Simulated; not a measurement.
ZnSnN2 (Pna2_1) from a database of computed structures, relaxed with r2SCAN: the symmetry is Pna2_1 (No. 33, orthorhombic); a = 5.847 Å, b = 6.733 Å, c = 5.473 Å in the conventional setting, 13.47 Å³ an atom. Around Zn lie 4 N at 2.05–2.07 Å; around Sn lie 4 N at 2.06–2.08 Å; around N lie 2 Zn at 2.05–2.07 Å and 2 Sn at 2.07–2.08 Å; around N lie 2 Zn at 2.05 Å and 2 Sn at 2.06–2.07 Å. It was then strained (isotropic on every length), atoms relaxed again within the symmetry left. Unstrained, HSE06 gives 1.356 eV (Γ, 4×2×4 mesh), and the band edges keep their places in every row. Stress is positive in compression. The values are computed, spin-unpolarised, and not measurements.

Axes as in this cell:
```
Zn Sn N
1.0
     5.84728    0.00000    0.00000
     0.00000    6.73327    0.00000
     0.00000    0.00000    5.47320
Zn Sn N
4 4 8
Direct
  0.58268 0.87500 0.99883
  0.41732 0.12500 0.49883
  0.91732 0.37500 0.49883
  0.08268 0.62500 0.99883
  0.58815 0.37509 0.99920
  0.41185 0.62491 0.49920
  0.91185 0.87509 0.49920
  0.08815 0.12491 0.99920
  0.58242 0.37438 0.37829
  0.41758 0.62562 0.87829
  0.91758 0.87438 0.87829
  0.08242 0.12562 0.37829
  0.57987 0.87571 0.37368
  0.42013 0.12429 0.87368
  0.92013 0.37571 0.87368
  0.07987 0.62429 0.37368
```

```
strain (%)  ln(V/V₀)  ΔE_g, HSE06 (eV)  Δpressure, r2SCAN (GPa)
      -3.0   -0.0914            +0.300                   +16.96
      -1.0   -0.0302            +0.103                    +4.89
      +1.0   +0.0299            -0.104                    -4.21
      +2.0   +0.0594            -0.211                    -7.84
      +3.0   +0.0887            -0.319                   -10.96
```

(1) Fit ΔE_g = a x + b x² to these rows by least squares, with x = ln(V/V₀).

(2) Fit the change of pressure in the same way.

(3) Predict the withheld row at -2.0 % (x = -0.0606).

## Answers

(1) The normal equations take Σx² = 2.156e-02, Σx³ = 1.431e-04, Σx⁴ = 1.458e-04, ΣxΔE = -7.447e-02 and Σx²ΔE = -7.471e-04, and give a = -3.44 eV, b = -1.7 eV; the largest residual is 0.001 eV. a is the volume deformation potential of this gap.

(2) Δpressure = -153.6 x + (346) x² GPa. So B₀ = 153.6 GPa and B′ ≈ 2 × 346/153.6 = 4.5; two terms over so wide a range bias B₀ by a few per cent and B′ by more; the gap's pressure coefficient at zero is −a/B₀ = +22 meV/GPa, with HSE06's a and r2SCAN's B₀. With the axis ratios held, these aren't quite the hydrostatic values.

(3) ΔE_g ≈ -3.44 × (-0.0606) + (-1.7) × (-0.0606)² = +0.202 eV, and Δpressure ≈ +10.58 GPa. The runs give +0.203 eV and +10.51 GPa, off by +0.001 eV and -0.07 GPa.

Spin-orbit coupling is left out.

The meshes of the hybrids are coarse, so their gaps aren't converged to the digits shown.

Wall time of the runs with 16 atoms in the input: r2SCAN single point (7 runs), 6.7 to 17 s each; HSE06 single point (7 runs), 90 s to 2.3 min each. They ran on one NVIDIA H100 GPU, with 2 threads of AMD EPYC 7R13 (Zen 3). Each time covers all that its run computed. The hosts were shared with other jobs. The program was a development build.
